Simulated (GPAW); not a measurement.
Crystal: Mo2SeS3.

```
Mo Se S
1.0
     3.21728    0.00000    0.00000
    -1.60864    2.78625    0.00000
     0.00000    0.00000   13.09157
Mo Se S
2 1 3
Direct
  0.00000 0.00000 0.25673
  0.33333 0.66667 0.74772
  0.33333 0.66667 0.12667
  0.33333 0.66667 0.37353
  0.00000 0.00000 0.62992
  0.00000 0.00000 0.86545
```

The cell comes from a database or a generator and needn't be the stable form of this composition.

Base run:

| Quantity | Value |
| --- | --- |
| Program | GPAW 26.7.0 |
| Functional | PBEsol |
| Potentials or basis | PAW data sets generated in the run's folder for this functional |
| Cutoff | 600 eV |
| Basis | pw |
| k mesh | 10 × 10 × 2 |
| Occupations | fermi-dirac, width 0.05 eV |
| Spin | no spin polarisation |

Its results: band gap on the k mesh 0.93 eV, indirect (least direct gap 1.42 eV); pressure -3.2 GPa; largest force 0.157 eV/Å.

Q: The run is repeated on the same cell with these changes: k mesh from 10 × 10 × 2 to 6 × 6 × 2. What comes out?

A: Band gap on the k mesh 0.78 eV, indirect (least direct gap 1.17 eV); pressure -3.2 GPa; largest force 0.155 eV/Å.

Caveats: this functional lacks dispersion, which binds the layers, so the pressure and a relaxed spacing across them are unreliable.

Not every run made on this cell is shown here.

Wall-clock times with 6 atoms in the input: PBEsol single point, 1.7 min on one thread of Arm Neoverse V2; PBEsol band structure, 4.7 min on one thread of Arm Neoverse V1. This isn't a like-for-like benchmark. The hosts were shared, so the times are rough.
